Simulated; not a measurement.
Runs of the program on NiH. Symmetry: Fm-3m, No. 225, cubic system. The conventional cell has a = 3.677 Å, b = 3.677 Å, c = 3.677 Å, α = 90.00°, β = 90.00°, γ = 90.00°. Ni (site symmetry m-3m) is surrounded by 6 H at 1.84 Å. H (site symmetry m-3m) has 6 Ni at 1.84 Å as nearest neighbours. The cell comes from a database or a generator and needn't be the stable form of this composition.

| task | level | potentials or basis | U | cell | cutoff (eV) | smearing | hubbard projectors | double counting | other keys | gap on the mesh (eV) | pressure (GPa) | moment (μB) |
| --- | --- | --- | --- | --- | --- | --- | --- | --- | --- | --- | --- | --- |
| single point | PBE+U | built-in PAW | Ni d U = 4.5 eV | as given | 420 | methfessel-paxton 0.1 eV | atomic | fll (the default) | - | none | 3.6 | 0.00 |
| density of states | LDA+U | built-in PAW earlier set | Ni d U = 2.0 eV | volume scaled by 1.25 | 1080 | tetrahedron | ortho-atomic | fll (the default) | basis.ecutrho_ratio = 8; kpoints.mp_grid.shift = [0.5, 0.5, 0.5] | none | -35.2 | 0.00 |
| single point | PBE | built-in PAW | - | atoms moved at random, drawn with an rms of 0.05 Å | 420 | fermi-dirac 0.05 eV | - | - | - | none | 8.1 | 0.00 |
| single point | PBE | built-in PAW | - | as given | 420 | fermi-dirac 0.05 eV | - | - | - | none | (a) | 0.00 |

Alike in all rows: spin collinear, ferromagnetic start; k mesh 12 × 12 × 12.

Q: Fill in the values left out.

A: (a) 7.9.

Caveats: the starting moments weren't kept; the magnetic or orbital state may not be the lowest (some runs); the U is typed as a test and isn't derived for this compound (some runs); the PAW data sets come from PBE, with cores solved anew for the run's functional, which leaves a small shift of forces and pressure (some runs); with tetrahedron occupations forces and stress needn't match the slope of the energy (some runs).

A gap of «none» marks a metal or a gap under the smearing width.

Timing: 4 timed runs behind this (inputs of 2 atoms) took 4 to 55 s of wall time each, on one thread of Arm Neoverse V1 or Intel Xeon at 2.3 GHz. For example: PBE+U single point, 4.9 s; PBE single point (2 runs), 4 to 44 s each. Launch command of the longest: `dft run input.yaml --threads 1 --pin off --max-ram 2560MiB --backend cpu --events-out ev --progress --plain --runs-dir out`. This isn't a like-for-like benchmark. The hosts were shared, and the program was a development build.
